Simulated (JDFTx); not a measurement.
Crystal: InP.

```
In P
1.0
     4.16811    0.00000    0.00000
    -2.08406    3.60969    0.00000
     0.00000    0.00000    6.83999
In P
2 2
Cartesian
  0.0000 2.4065 0.0013
  2.0841 1.2032 3.4213
  0.0000 2.4065 2.5637
  2.0841 1.2032 5.9837
```

Measurements of this composition are mostly on another form, of space group No. 216.

Below is the output of JDFTx 1.7.0 (patched build) for this cell. Logs are shortened: lines on timing, memory, paths and dates and some standing lists are left out, and cuts for length are marked.

```text
*************** JDFTx 1.7.0 (patched build) ***************

Input parsed successfully to the following command list (including defaults):
[... the input with its defaults ...]

---------- Setting up symmetries ----------

Found 24 point-group symmetries of the bravais lattice
Found 12 space-group symmetries with basis
Applied RMS atom displacement 4.54755e-10 bohrs to make symmetries exact.

---------- Initializing the Grid ----------
R =
[      7.87659     -3.93829            0  ]
[            0      6.82132            0  ]
[            0            0      12.9257  ]
unit cell volume = 694.482
G =
[   0.797704   0.460555         -0  ]
[          0   0.921109          0  ]
[          0         -0     0.4861  ]
Minimum fftbox size, Smin = [  60  60  100  ]
Chosen fftbox size, S = [  60  60  100  ]

---------- Initializing tighter grid for wavefunction operations ----------
R =
[      7.87659     -3.93829            0  ]
[            0      6.82132            0  ]
[            0            0      12.9257  ]
unit cell volume = 694.482
G =
[   0.797704   0.460555         -0  ]
[          0   0.921109          0  ]
[          0         -0     0.4861  ]
Minimum fftbox size, Smin = [  44  44  72  ]
Chosen fftbox size, S = [  48  48  72  ]

---------- Exchange Correlation functional ----------
Initalized PBEsol GGA exchange.
Initalized PBEsol GGA correlation.

---------- Setting up pseudopotentials ----------
Width of ionic core gaussian charges (only for fluid interactions / plotting) set to 0

Reading pseudopotential file 'pseudo/In.upf':
  'In' pseudopotential, 'PBESOL' functional
  Generated using ONCVPSP code by D. R. Hamann
  13 valence electrons, 3 orbitals, 6 projectors, 1001 radial grid points, with lMax = 2
    4D    l: 2   occupation: 10.0   eigenvalue: -0.683211
    5S    l: 0   occupation:  2.0   eigenvalue: -0.303394
    5P    l: 1   occupation:  1.0   eigenvalue: -0.092565
[... 57 lines left out ...]
	FillingsUpdate:  mu: +0.261048555  nElectrons: 36.000000
SCF: Cycle:  5   F: -126.567227566410907   dF: -2.735e-06   |Residual|: 3.954e-04   |deigs|: 9.443e-05
	FillingsUpdate:  mu: +0.261135376  nElectrons: 36.000000
SCF: Cycle:  6   F: -126.567229429490169   dF: -1.863e-06   |Residual|: 9.315e-05   |deigs|: 1.341e-04
	FillingsUpdate:  mu: +0.261136554  nElectrons: 36.000000
SCF: Cycle:  7   F: -126.567230258155121   dF: -8.287e-07   |Residual|: 4.736e-05   |deigs|: 5.314e-05
[... 13 lines left out ...]
SCF: Cycle: 14   F: -126.567231490781893   dF: -2.090e-08   |Residual|: 2.843e-06   |deigs|: 2.349e-05
	FillingsUpdate:  mu: +0.261136931  nElectrons: 36.000000
SCF: Cycle: 15   F: -126.567231499616952   dF: -8.835e-09   |Residual|: 3.613e-06   |deigs|: 1.785e-05
	FillingsUpdate:  mu: +0.261136851  nElectrons: 36.000000
SCF: Cycle: 16   F: -126.567231505821823   dF: -6.205e-09   |Residual|: 5.155e-06   |deigs|: 4.132e-05
	FillingsUpdate:  mu: +0.261136859  nElectrons: 36.000000
SCF: Cycle: 17   F: -126.567231508863770   dF: -3.042e-09   |Residual|: 5.540e-06   |deigs|: 3.074e-05
	FillingsUpdate:  mu: +0.261136902  nElectrons: 36.000000
SCF: Cycle: 18   F: -126.567231510447058   dF: -1.583e-09   |Residual|: 5.318e-06   |deigs|: 1.259e-05
	FillingsUpdate:  mu: +0.261136945  nElectrons: 36.000000
SCF: Cycle: 19   F: -126.567231511492849   dF: -1.046e-09   |Residual|: 5.066e-06   |deigs|: 1.175e-05
	FillingsUpdate:  mu: +0.261137072  nElectrons: 36.000000
SCF: Cycle: 20   F: -126.567231511930757   dF: -4.379e-10   |Residual|: 3.632e-06   |deigs|: 9.062e-06
	FillingsUpdate:  mu: +0.261137085  nElectrons: 36.000000
SCF: Cycle: 21   F: -126.567231512240255   dF: -3.095e-10   |Residual|: 3.409e-06   |deigs|: 8.869e-06
SCF: Converged (|Delta E|<1.000000e-09 for 2 iters).

Setting wave functions to eigenvectors of Hamiltonian
Converging empty states (this may take a while):
EmptyStates: None of the convergence criteria satisfied.
|deigs|: 3.669e-04

# Stress tensor in Cartesian coordinates [Eh/a0^3]:
[   2.6713e-05            0            0  ]
[            0   2.6713e-05            0  ]
[            0            0  2.72495e-05  ]

# Ionic positions in lattice coordinates:
ion In   0.333333333333333   0.666666666666667   0.000196250000000 1
ion In   0.666666666666667   0.333333333333333   0.500196250000000 1
ion P   0.333333333333333   0.666666666666667   0.374804750000000 1
ion P   0.666666666666667   0.333333333333333   0.874804750000000 1

# Forces in Cartesian coordinates:
force In  -0.000000000000000  -0.000000000000000  -0.000046580756704 1
force In  -0.000000000000000  -0.000000000000000  -0.000046580756705 1
force P   0.000000000000000  -0.000000000000000   0.000047012056990 1
force P   0.000000000000000  -0.000000000000000   0.000047012056990 1

# Energy components:
   Eewald =      -88.9734516020774464
       EH =       37.1696004513989990
     Eloc =     -112.1434498054822342
      Enl =      -27.3931875202462507
      Exc =      -43.7342126907596480
 Exc_core =       19.8995750998993373
       KE =       88.6078960646869263
-------------------------------------
     Etot =     -126.5672300025803025
       TS =        0.0000015096599568
-------------------------------------
        F =     -126.5672315122402551

IonicMinimize: Iter:   0  F: -126.567231512240255  |grad|_K:  2.702e-05
IonicMinimize: Converged (|grad|_K<1.000000e-04).

#--- Lowdin population analysis ---
# oxidation-state In +0.294 +0.294
# oxidation-state P -0.259 -0.259

Dumping 'run.eigStats' ...
	eMin: -0.278039 at state 9 ( [ +0.000000 +0.428571 +0.000000 ] spin 0 )
	HOMO: +0.250162 at state 0 ( [ +0.000000 +0.000000 +0.000000 ] spin 0 )
	mu  : +0.261137
	LUMO: +0.270549 at state 0 ( [ +0.000000 +0.000000 +0.000000 ] spin 0 )
	eMax: +0.532821 at state 10 ( [ +0.000000 +0.428571 +0.250000 ] spin 0 )
	HOMO-LUMO gap: +0.020387
	Optical gap  : +0.020387 at state 0 ( [ +0.000000 +0.000000 +0.000000 ] spin 0 )
WARNING: the last solve of the electrons (or of bands or displaced states from it) ended unconverged.
Done!
```

**Question.** Write the input and the command behind it.

**Answer.** Single point with PBEsol, no spin polarisation. The files as run (others can give the same):

InP.in
```
lattice \
    7.8765875919    -3.9382937958     0.0000000000 \
    0.0000000000     6.8213249496     0.0000000000 \
    0.0000000000     0.0000000000    12.9257079275
coords-type Lattice
ion In     0.3333333333     0.6666666667     0.0001962500 1
ion In     0.6666666667     0.3333333333     0.5001962500 1
ion P      0.3333333333     0.6666666667     0.3748047500 1
ion P      0.6666666667     0.3333333333     0.8748047500 1

ion-species pseudo/In.upf
ion-species pseudo/P.upf
elec-cutoff 35 280
elec-ex-corr gga-PBEsol
kpoint-folding 7 7 4
elec-smearing Fermi 0.0018374661
elec-n-bands 25
electronic-SCF nIterations 100 energyDiffThreshold 1e-09
electronic-minimize nIterations 30 energyDiffThreshold 1e-7
converge-empty-states yes
forces-output-coords Cartesian

dump-name run.$VAR
dump End Ecomponents EigStats BandEigs Kpoints Forces Stress ElecDensity Dtot KEdensity
```

Potentials or basis: PseudoDojo-SR-PBEsol-0.4.1-standard with smoothed tails.
Run with:
```console
$ jdftx -c 1 -i InP.in -o InP.out
```

Caveat: the empty levels aren't tightly converged; spin-orbit coupling is left out, which moves the levels of the heavy elements.

Run time: a run of the PBEsol single point behind this (4 atoms in its input) took 2.7 min on one thread of Intel Xeon 6975P-C (Granite Rapids). The host was shared, so the time is rough.
